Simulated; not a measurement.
# TiAl3: the effect of functional

Crystal: TiAl3.

```xyz
4
Lattice="-1.8983 1.8983 4.2519 1.8983 -1.8983 4.2519 1.8983 1.8983 -4.2519" Properties=species:S:1:pos:R:3 pbc="T T T"
Ti    0.0000    0.0000    0.0000
Al    1.8983    0.0000    2.1260
Al    0.0000    1.8983    2.1260
Al    0.0000    0.0000    4.2519
```

The cell comes from a database or a generator and needn't be the stable form of this composition.

The cell isn't the ideal one: volume scaled by 0.98.

Alike in all runs:

| Item | Value |
| --- | --- |
| Program | unnamed code |
| Task | single point |
| Potentials or basis | all-electron LAPW, scalar-relativistic |
| Cutoff | 199 eV (chosen from the basis error) |
| Basis error allowed | 0.002 eV/atom |
| k mesh | 10 × 10 × 10 |
| Occupations | fermi-dirac, width 0.05 eV |
| Spin | no spin polarisation |

One run gave: pressure -1.4 GPa. Which functional did it use?
A. LDA
B. r2SCAN
C. PBEsol

A.

```csv
functional,pressure (GPa)
LDA,-1.4
PBEsol,1.8
r2SCAN,2.6
```

Wall times with 4 atoms in the input: PBEsol single point, 15 s; LDA single point, 16 s; r2SCAN single point, 17 s. They ran on 2 threads of Arm Neoverse V2. Each time covers all that its run computed. The hosts were shared, and the program was a development build.
